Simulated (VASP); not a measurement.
A run of VASP 6.6.1:

Contents of INCAR:

```
SYSTEM = TaSe2
PREC = Accurate
ENCUT = 520
EDIFF = 1E-6
ISMEAR = 0
SIGMA = 0.020999999999999998
LREAL = .False.
LASPH = .True.
NELM = 60
ALGO = Fast
ISIF = 2
LWAVE = .False.
LCHARG = .True.
GGA = PE
LELF = .True.
LVHAR = .True.
NBANDS = 18
```

File KPOINTS:

```
regular mesh
0
Gamma
  9 9 4
  0 0 0
```

The input POSCAR:

```
TaSe2
1.0
    3.5098476785      0.0000000000      0.0000000000
   -1.7549238393      3.0396172530      0.0000000000
    0.0000000000      0.0000000000      6.5995988500
Ta Se
1 2
Direct
    0.0000000000      0.0000000000      0.0000000000
    0.3333333333      0.6666666667      0.2466072700
    0.6666666667      0.3333333333      0.7533927300
```

Potentials or basis: VASP PAW PBE potentials, release 64 (Ta_pv, Se).

The run is started by

```console
$ cat potpaw_PBE.64/Ta_pv/POTCAR potpaw_PBE.64/Se/POTCAR > POTCAR
$ mpirun -np 1 vasp_std > vasp.out
```

Hardware: 1 thread of Intel(R) Xeon(R) Platinum 8559C (Emerald Rapids), with other jobs on the host.

How long does it take, and how much memory?

Run time: 35 s on 1 thread of Intel(R) Xeon(R) Platinum 8559C (Emerald Rapids), with other jobs on the host, peak memory 0.22 GiB. Counts: scf iterations 14, k points 43.
